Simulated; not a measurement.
**CsCdF$_{3}$: experiment and calculation**

**What was measured.**

From “High pressure structural study of fluoro perovskite CsCdF3 upto 60 GPa: A combined experimental and theoretical study”, 2009, arxiv:0905.3988, for a powder of CsCdF3 at 300 K: lattice constant a 4.4669 ± 0.0007 Å.

How close the calculation comes is told below.

These are results of DFT PBE, scalar-relativistic, plane waves, PAW, not measurements.

Settings: cutoff 420 eV, Γ-centred mesh 6×6×6 on the computed 5-atom cell, Gaussian smearing of 0.02 eV; no spin polarisation.

Relaxed structure, symmetry kept:

Space group Pm-3m (No. 221). a = 4.553 Å, b = 4.553 Å, c = 4.553 Å, α = 90.00°, β = 90.00°, γ = 90.00°
```
atom site symmetry x y z
  Cs    1a m-3m  0.0000  0.0000  0.0000
  Cd    1b m-3m  0.5000  0.5000  0.5000
   F    3c    4/mm.m  0.0000  0.5000  0.5000
```

```
Space group                                                       : Pm-3m (No. 221)
Volume per atom                                                   : 18.88 Å³
Formation energy from the elements' standard states (uncorrected) : -2.445 eV/atom
Kohn–Sham band gap                                                : 3.28 eV
Löwdin character of the top 1 eV of the valence band              : F 2p 90 %, Cd 4d 7 %
Löwdin character of the lowest 1 eV of the conduction band        : Cd 5s 50 %, Cs 6s 26 %, F 2s 12 %, F 2p 7 %
Bader charges (e)                                                 : Cs (1 in the cell) 0.90, Cd (1 in the cell) 1.44, F (3 in the cell) -0.78
```

Spin-orbit coupling is left out, which matters for the bands of heavy elements.

Measured lattice constant a of CsCdF3: 4.4669 Å (300 K; powder; the paper above). This calculation gives 4.553 Å (+1.9 %). The calculation is for 0 K without zero-point motion.

Symmetry holds off the tilts and polar distortions that many cubic perovskites undergo.

Cost: 4 timed runs behind this took 3.8 to 56 s of wall time each, on one thread of Intel Xeon Platinum 8488C (Sapphire Rapids), where recorded. Among them: PBE single point, 56 s. Launch command of the longest: `dft run input.yaml --threads 1 --pin off --max-ram 2560MiB --backend cpu --events-out ev --progress --plain --runs-dir out`. Some hosts were shared with other jobs. The program was a development build.
